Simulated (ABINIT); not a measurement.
# LaSb (Fm-3m) in ABINIT: reference runs

Aim: a first look at LaSb with PBE, on the cell as given and on a disturbed one.

All numbers are computed with ABINIT 10.8.3 (patched build); they aren't measurements. Logs are shortened: lines on timing, memory, paths and dates and some standing lists are left out, and cuts for length are marked. The log counts tension as positive stress, the text compression.

### 1 Starting point

Symmetry: Fm-3m, No. 225, cubic system. The conventional cell has a = 6.490 Å, b = 6.490 Å, c = 6.490 Å, α = 90.00°, β = 90.00°, γ = 90.00°. Around La (site symmetry m-3m) lie 6 Sb at 3.25 Å. Sb (site symmetry m-3m) is surrounded by 6 La at 3.25 Å.

### 2 Single point, PBE

File run.abi:

```
pp_dirpath "./"
pseudos "La.GGA_PBE-JTH.xml, Sb.GGA_PBE-JTH.xml"

acell 8.6721856409 8.6721856409 8.6721856409
rprim
     0.0000000000     0.7071067812     0.7071067812
     0.7071067812     0.0000000000     0.7071067812
     0.7071067812     0.7071067812     0.0000000000
ntypat 2
znucl 57 51
natom 2
typat 1 2
xred
     0.0000000000     0.0000000000     0.0000000000
     0.5000000000     0.5000000000     0.5000000000

ecut 20.0
pawecutdg 40.0

kptopt 1
ngkpt 7 7 7
nshiftk 1
shiftk 0.0 0.0 0.0

ixc 11

nband 20
occopt 3
tsmear 0.05 eV

nstep 100
tolvrs 1.0e-9

iomode 3
prtwf 0
prtden 0
prteig 0
prtebands 0
enunit 1
```

Potentials or basis: JTH PAW PBE v2.0.

On the command line:

```bash
> abinit run.abi > log 2>&1
```

run.abo:

```text
.Version 10.8.3 of ABINIT
 Symmetries : space group Fm -3 m (#225); Bravais cF (face-center cubic)
================================================================================
 Values of the parameters that define the memory need of the present run
     intxc =       0    ionmov =       0      iscf =      17    lmnmax =      32
     lnmax =       8     mgfft =      36  mpssoang =       4    mqgrid =    3001
     natom =       2  nloc_mem =       2    nspden =       1   nspinor =       1
    nsppol =       1      nsym =      48    n1xccc =       1    ntypat =       2
    occopt =       3   xclevel =       2
       mpw =        1992          nfft =       46656          nkpt =          20
 PAW method is used; the additional fine FFT grid is defined by:
   mgfftf=        50    nfftf =    125000
================================================================================
================================================================================

--------------------------------------------------------------------------------
------------- Echo of variables that govern the present computation ------------
--------------------------------------------------------------------------------
 -outvars: echo values of preprocessed input variables --------
            acell      8.6721856409E+00  8.6721856409E+00  8.6721856409E+00 Bohr
              amu      1.38905500E+02  1.21753000E+02
             ecut      2.00000000E+01 Hartree
           enunit           1
              ixc          11
         kptrlatt        7    0    0      0    7    0      0    0    7
          kptrlen      6.07052995E+01
            natom           2
            nband          20
            ngfft          36      36      36
          ngfftdg          50      50      50
             nkpt          20
            nstep         100
             nsym          48
           ntypat           2
           occopt           3
        pawecutdg      4.00000000E+01 Hartree
         pawxcdev           0
           prtden           0
        prtebands           0
           prteig           0
            prtwf           0
            rprim      0.0000000000E+00  7.0710678120E-01  7.0710678120E-01
                       7.0710678120E-01  0.0000000000E+00  7.0710678120E-01
                       7.0710678120E-01  7.0710678120E-01  0.0000000000E+00
          spgroup         225
           tolvrs      1.00000000E-09
           tsmear      1.83746611E-03 Hartree
            typat      1  2
           useylm           1
           xangst      0.0000000000E+00  0.0000000000E+00  0.0000000000E+00
                       3.2449999978E+00  3.2449999978E+00  3.2449999978E+00
            xcart      0.0000000000E+00  0.0000000000E+00  0.0000000000E+00
                       6.1321612745E+00  6.1321612745E+00  6.1321612745E+00
             xred      0.0000000000E+00  0.0000000000E+00  0.0000000000E+00
                       5.0000000000E-01  5.0000000000E-01  5.0000000000E-01
            znucl       57.00000   51.00000

================================================================================

 chkinp: Checking input parameters for consistency.

================================================================================
== DATASET  1 ==================================================================

--- !DatasetInfo
iteration_state: {dtset: 1, }
dimensions: {natom: 2, nkpt: 20, mband: 20, nsppol: 1, nspinor: 1, nspden: 1, mpw: 1992, }
cutoff_energies: {ecut:  20.0, pawecutdg:  40.0, }
electrons: {nelect:   2.60000000E+01, charge:   0.00000000E+00, occopt:   3.00000000E+00, tsmear:   1.83746611E-03, }
meta: {optdriver: 0, ionmov: 0, optcell: 0, iscf: 17, paral_kgb: 0, }
...

 Exchange-correlation functional for the present dataset will be:
  GGA: Perdew-Burke-Ernzerhof functional - ixc=11
  J.P.Perdew, K.Burke, M.Ernzerhof, PRL 77, 3865 (1996)

 Real(R)+Recip(G) space primitive vectors, cartesian coordinates (Bohr,Bohr^-1):
 R(1)=  0.0000000  6.1321613  6.1321613  G(1)= -0.0815373  0.0815373  0.0815373
 R(2)=  6.1321613  0.0000000  6.1321613  G(2)=  0.0815373 -0.0815373  0.0815373
 R(3)=  6.1321613  6.1321613  0.0000000  G(3)=  0.0815373  0.0815373 -0.0815373
 Unit cell volume ucvol=  4.6118025E+02 bohr^3
 Angles (23,13,12)=  6.00000000E+01  6.00000000E+01  6.00000000E+01 degrees

 Coarse grid specifications (used for wave-functions):

 getcut: wavevector=  0.0000  0.0000  0.0000  ngfft=  36  36  36
         ecut(hartree)=     20.000   => boxcut(ratio)=   2.06202

 Fine grid specifications (used for densities):

 getcut: wavevector=  0.0000  0.0000  0.0000  ngfft=  50  50  50
         ecut(hartree)=     40.000   => boxcut(ratio)=   2.02591

--- Pseudopotential description ------------------------------------------------
- pspini: atom type   1  psp file is ./La.GGA_PBE-JTH.xml
 Pseudopotential format is: paw10
 basis_size (lnmax)=  8 (lmn_size= 32), orbitals=   0   0   1   1   2   2   3   3
 Spheres core radius: rc_sph= 2.51647158
 Shapefunction is SIN type: shapef(r)=[sin(pi*r/rshp)/(pi*r/rshp)]**2
 Radius for shape functions =  1.95079210
 Compensation charge density is not taken into account in XC energy/potential

- pspini: atom type   2  psp file is ./Sb.GGA_PBE-JTH.xml
 Pseudopotential format is: paw10
 basis_size (lnmax)=  6 (lmn_size= 18), orbitals=   0   0   1   1   2   2
 Spheres core radius: rc_sph= 2.40089151
 Shapefunction is BESSEL type: shapef(r,l)=aa(1,l)*jl(q(1,l)*r)+aa(2,l)*jl(q(2,l)*r)
 Radius for shape functions =  2.00542650
 Compensation charge density is not taken into account in XC energy/potential

   2.31748823E+03                                ecore*ucvol(ha*bohr**3)
--------------------------------------------------------------------------------

[... 7 lines left out ...]

     iter   Etot(hartree)      deltaE(h)  residm     nres2
 ETOT  1  -112.67542375344    -1.127E+02 8.239E+00 2.490E+01
 ETOT  2  -114.87481931744    -2.199E+00 1.713E-01 2.265E+01
 ETOT  3  -114.76887667303     1.059E-01 7.483E-02 9.009E+00
 ETOT  4  -114.72325944917     4.562E-02 1.985E-02 1.447E+00
 ETOT  5  -114.71436870661     8.891E-03 1.784E-01 3.350E-02
 ETOT  6  -114.71474690231    -3.782E-04 2.808E-02 1.340E-02
 ETOT  7  -114.71468986967     5.703E-05 6.565E-03 5.397E-03
 ETOT  8  -114.71466318433     2.669E-05 3.753E-02 1.703E-03
 ETOT  9  -114.71465129612     1.189E-05 1.363E-03 1.993E-04
 ETOT 10  -114.71465047439     8.217E-07 1.083E-03 3.309E-06
 ETOT 11  -114.71465054294    -6.855E-08 1.102E-03 6.131E-07
 ETOT 12  -114.71465054630    -3.364E-09 8.491E-04 1.614E-07
 ETOT 13  -114.71465054637    -6.932E-11 1.002E-03 6.927E-09
 ETOT 14  -114.71465054637     2.743E-12 9.165E-04 1.164E-09
 ETOT 15  -114.71465054638    -5.386E-12 5.804E-04 1.779E-10

 At SCF step   15       nres2   =  1.78E-10 < tolvrs=  1.00E-09 =>converged.

 Cartesian components of stress tensor (hartree/bohr^3)
  sigma(1 1)= -5.10550685E-05  sigma(3 2)=  0.00000000E+00
  sigma(2 2)= -5.10550685E-05  sigma(3 1)=  0.00000000E+00
  sigma(3 3)= -5.10550685E-05  sigma(2 1)=  0.00000000E+00

--- !ResultsGS
iteration_state: {dtset: 1, }
comment   : Summary of ground state results
lattice_vectors:
- [  0.0000000,   6.1321613,   6.1321613, ]
- [  6.1321613,   0.0000000,   6.1321613, ]
- [  6.1321613,   6.1321613,   0.0000000, ]
lattice_lengths: [   8.67219,    8.67219,    8.67219, ]
lattice_angles: [ 60.000,  60.000,  60.000, ] # degrees, (23, 13, 12)
lattice_volume:   4.6118025E+02
convergence: {deltae: -5.386E-12, res2:  1.779E-10, residm:  5.804E-04, diffor: null, }
etotal    :  -1.14714651E+02
entropy   :   0.00000000E+00
fermie    :   1.66103175E-01
cartesian_stress_tensor: # hartree/bohr^3
- [ -5.10550685E-05,   0.00000000E+00,   0.00000000E+00, ]
- [  0.00000000E+00,  -5.10550685E-05,   0.00000000E+00, ]
- [  0.00000000E+00,   0.00000000E+00,  -5.10550685E-05, ]
pressure_GPa:   1.5021E+00
xred      :
- [  0.0000E+00,   0.0000E+00,   0.0000E+00, La]
- [  5.0000E-01,   5.0000E-01,   5.0000E-01, Sb]
cartesian_forces: # hartree/bohr
- [ -0.00000000E+00,  -0.00000000E+00,  -0.00000000E+00, ]
- [ -0.00000000E+00,  -0.00000000E+00,  -0.00000000E+00, ]
force_length_stats: {min:   0.00000000E+00, max:   0.00000000E+00, mean:   0.00000000E+00, }
...

 Integrated electronic density in atomic spheres:
 ------------------------------------------------
 Atom  Sphere_radius  Integrated_density
    1        2.51647          7.87634359
    2        2.40089         12.58707228

================================================================================

 ----iterations are completed or convergence reached----

 Mean square residual over all n,k,spin=   32.638E-07; max=  58.041E-05
 reduced coordinates (array xred) for    2 atoms
       0.000000000000      0.000000000000      0.000000000000
       0.500000000000      0.500000000000      0.500000000000
 rms dE/dt=  0.0000E+00; max dE/dt=  0.0000E+00; dE/dt below (all hartree)
    1       0.000000000000      0.000000000000      0.000000000000
    2       0.000000000000      0.000000000000      0.000000000000

 cartesian coordinates (angstrom) at end:
    1      0.00000000000000     0.00000000000000     0.00000000000000
    2      3.24499999784884     3.24499999784884     3.24499999784884

 cartesian forces (hartree/bohr) at end:
    1     -0.00000000000000    -0.00000000000000    -0.00000000000000
    2     -0.00000000000000    -0.00000000000000    -0.00000000000000
 frms,max,avg= 0.0000000E+00 0.0000000E+00   0.000E+00  0.000E+00  0.000E+00 h/b

 cartesian forces (eV/Angstrom) at end:
    1     -0.00000000000000    -0.00000000000000    -0.00000000000000
    2     -0.00000000000000    -0.00000000000000    -0.00000000000000
 frms,max,avg= 0.0000000E+00 0.0000000E+00   0.000E+00  0.000E+00  0.000E+00 e/A
 length scales=  8.672185640900  8.672185640900  8.672185640900 bohr
              =  4.589123006771  4.589123006771  4.589123006771 angstroms
 Fermi (or HOMO) energy (eV) =   4.51990   Average Vxc (eV)=  -9.47238
 Eigenvalues (   eV  ) for nkpt=  20  k points:
 kpt#   1, nband= 20, wtk=  0.00292, kpt=  0.0000  0.0000  0.0000 (reduced coord)
 -27.95892  -23.08532  -23.08532  -23.05904  -23.05904  -23.05904  -11.57112  -11.57112
 -11.57112   -4.36810    4.79562    4.79562    4.79562    5.86555    5.86555    5.86555
   6.55825    6.55825    6.57373    6.95917
 prteigrs : prtvol=0 or 1, do not print more k-points.

--- !EnergyTerms
iteration_state     : {dtset: 1, }
comment             : Components of total free energy in Hartree
kinetic             :  1.39467144775675E+01
hartree             :  3.00060519838347E+01
xc                  : -1.28888617842990E+01
Ewald energy        : -7.93347582741090E+01
psp_core            :  5.02512462174378E+00
local_psp           : -8.86689015719123E+01
PAW spherical_terms :  1.72000770485057E+01
internal            : -1.14714553498669E+02
'-kT*entropy'       : -9.68521181277293E-05
total_energy        : -1.14714650350787E+02
total_energy_eV     : -3.12154465876792E+03
...

--- !EnergyTermsDC
iteration_state     : {dtset: 1, }
comment             : '"Double-counting" decomposition of free energy'
band_energy         : -1.26863728719944E+01
Ewald energy        : -7.93347582741090E+01
psp_core            :  5.02512462174378E+00
xc_dc               : -3.16971512887381E+01
PAW spherical_terms :  3.97860411884044E+00
internal            : -1.14714553694257E+02
'-kT*entropy'       : -9.68521181277293E-05
total_energy_dc     : -1.14714650546375E+02
total_energy_dc_eV  : -3.12154466409016E+03
...

--- !EnergyTermsWithPAWCore
iteration_state     : {dtset: 1, }
comment             : 'Components of total free energy, including PAW core contributions'
Total energy        : -1.49751581923794E+04
Total energy DC     : -1.49751581925750E+04
Total energy (eV)   : -4.07494813667502E+05
Total energy DC (eV): -4.07494813672825E+05
...

 Cartesian components of stress tensor (hartree/bohr^3)
  sigma(1 1)= -5.10550685E-05  sigma(3 2)=  0.00000000E+00
  sigma(2 2)= -5.10550685E-05  sigma(3 1)=  0.00000000E+00
  sigma(3 3)= -5.10550685E-05  sigma(2 1)=  0.00000000E+00

-Cartesian components of stress tensor (GPa)         [Pressure=  1.5021E+00 GPa]
- sigma(1 1)= -1.50209197E+00  sigma(3 2)=  0.00000000E+00
- sigma(2 2)= -1.50209197E+00  sigma(3 1)=  0.00000000E+00
- sigma(3 3)= -1.50209197E+00  sigma(2 1)=  0.00000000E+00

== END DATASET(S) ==============================================================
================================================================================

 -outvars: echo values of variables after computation  --------
            acell      8.6721856409E+00  8.6721856409E+00  8.6721856409E+00 Bohr
           etotal     -1.1471465055E+02
            fcart     -0.0000000000E+00 -0.0000000000E+00 -0.0000000000E+00
                      -0.0000000000E+00 -0.0000000000E+00 -0.0000000000E+00
            rprim      0.0000000000E+00  7.0710678120E-01  7.0710678120E-01
                       7.0710678120E-01  0.0000000000E+00  7.0710678120E-01
                       7.0710678120E-01  7.0710678120E-01  0.0000000000E+00
           strten     -5.1055068482E-05 -5.1055068482E-05 -5.1055068482E-05
                       0.0000000000E+00  0.0000000000E+00  0.0000000000E+00
           xangst      0.0000000000E+00  0.0000000000E+00  0.0000000000E+00
                       3.2449999978E+00  3.2449999978E+00  3.2449999978E+00
             xred      0.0000000000E+00  0.0000000000E+00  0.0000000000E+00
                       5.0000000000E-01  5.0000000000E-01  5.0000000000E-01
 Calculation completed.
```

It took 35 s on 1 thread of Intel Xeon Platinum 8488C (Sapphire Rapids), shared host; peak memory 0.15 GiB.

What came out:

| Item | Value |
| --- | --- |
| Free energy | -3121.5447 eV |
| Pressure | 1.5 GPa |
| Band gap on the k mesh | none (metal or under the smearing width) |
| Valence electrons inside the program's atomic spheres | La 7.88; Sb 12.59 |

Spin-orbit coupling is left out, which matters for the levels of La, Sb.

### 3 Single point, PBE

File run.py:

```python
import json, os
import numpy as np
from ase.units import GPa
from ase.calculators.abinit import Abinit, AbinitProfile
from ase import Atoms

atoms = Atoms(['La', 'Sb'],
              cell=[[0.0, 3.245, 3.245], [3.245, 0.0, 3.245], [3.245, 3.245, 0.0]],
              scaled_positions=[[0.0, 0.0, 0.0], [0.5, 0.5, 0.5]],
              pbc=True)

profile = AbinitProfile(command='abinit', pp_paths=[os.path.abspath('pseudos')])
params = dict(
    pps='pawxml', xc='PBE',
    ecut=544.2277,
    pawecutdg=1088.4554,
    kptopt=1,
    ngkpt=[7, 7, 7],
    nshiftk=1,
    shiftk=[0.0, 0.0, 0.0],
    ixc=11,
    nband=20,
    occopt=3,
    tsmear=0.05,
    nstep=100,
    tolvrs=1e-09,
    prtwf=0,
    prtden=0,
)

atoms.calc = Abinit(profile=profile, directory='run', **params)
energy = atoms.get_potential_energy()
forces = atoms.get_forces()
stress = atoms.get_stress()
print(f'energy {energy:.6f} eV')
print('forces (eV/A)')
print(np.round(forces, 5))
print('stress (GPa, Voigt, tension positive)', np.round(stress / GPa, 4))
json.dump(dict(energy=energy, forces=forces.tolist(), stress=stress.tolist(), cell=atoms.cell.tolist(), frac=atoms.get_scaled_positions(wrap=False).tolist()), open('results.json', 'w'))
```

Potentials or basis: JTH PAW PBE v2.0.

On the command line:

```bash
> python run.py
```

It took 43 s on 1 thread of Intel Xeon Platinum 8488C (Sapphire Rapids), shared host; peak memory 0.15 GiB.

The run converged. Its results:

```
Free energy                                           : -3121.5447 eV
Pressure                                              : 1.5 GPa
Band gap on the k mesh                                : none (metal or under the smearing width)
Valence electrons inside the program's atomic spheres : La 7.88; Sb 12.59
```

Levels at points of the mesh, in eV from the Fermi level:
```
           k point  band 11  band 12  band 13  band 14  band 15  band 16
(0.00, 0.00, 0.00)     0.28     0.28     0.28     1.35     1.35     1.35
```

### 4 Single point, PBE (atoms moved at random, drawn with an rms of 0.05 Å)

File run.abi:

```
# Pseudopotentials
pp_dirpath "./"
pseudos "La.GGA_PBE-JTH.xml, Sb.GGA_PBE-JTH.xml"

# Structure
acell 3*1.0
rprim
     0.0000000000     6.1321612744     6.1321612744
     6.1321612744     0.0000000000     6.1321612744
     6.1321612744     6.1321612744     0.0000000000
ntypat 2
znucl 57 51
natom 2
typat 1 2
xred
    -0.0065360000    -0.0081520000     0.0162880000
     0.4939630000     0.4980670000     0.5022080000
chkprim 0
chksymtnons 0
tolsym 1.0e-6

# Plane-wave basis
ecut 544.227725 eV
pawecutdg 40.0

# k points
kptopt 1
ngkpt 7 7 7
nshiftk 1
shiftk 0.0 0.0 0.0

# Exchange and correlation
ixc 11

# Bands and occupations
nband 20
occopt 3
tsmear 0.00183747

# SCF cycle
nstep 100
tolvrs 1.0e-9

# Output
iomode 3
prtwf 0
prteig 0
prtebands 0
enunit 2
prtden 1
prtvha 1
prtvclmb 1
prtpot 1
```

On the command line:

```bash
> abinit run.abi > log 2>&1
```

Wall time 4.3 min (1 thread of Intel Xeon Platinum 8488C (Sapphire Rapids), shared host); peak memory 0.39 GiB.

Results (log left out):

- Free energy: -3121.5389 eV
- Pressure: 1.5 GPa
- Largest force: 0.205 eV/Å
- Band gap on the k mesh: none (metal or under the smearing width)
- Valence electrons inside the program's atomic spheres: La 7.88; Sb 12.59

Forces in eV/Å, atoms in the order of the input:
```
La  -0.094 -0.163  0.081
Sb   0.094  0.163 -0.081
```

Stress tensor (GPa, compression positive):
```
 1.52 -0.02  0.02
-0.02  1.60  0.03
 0.02  0.03  1.51
```

Levels at points of the mesh, in eV from the Fermi level:
| k point | band 9 | band 10 | band 11 | band 12 | band 13 | band 14 | band 15 | band 16 | band 17 | band 18 |
| --- | --- | --- | --- | --- | --- | --- | --- | --- | --- | --- |
| (0.00, 0.00, 0.00) | -16.11 | -8.90 | 0.24 | 0.25 | 0.25 | 1.33 | 1.34 | 1.35 | 2.03 | 2.03 |
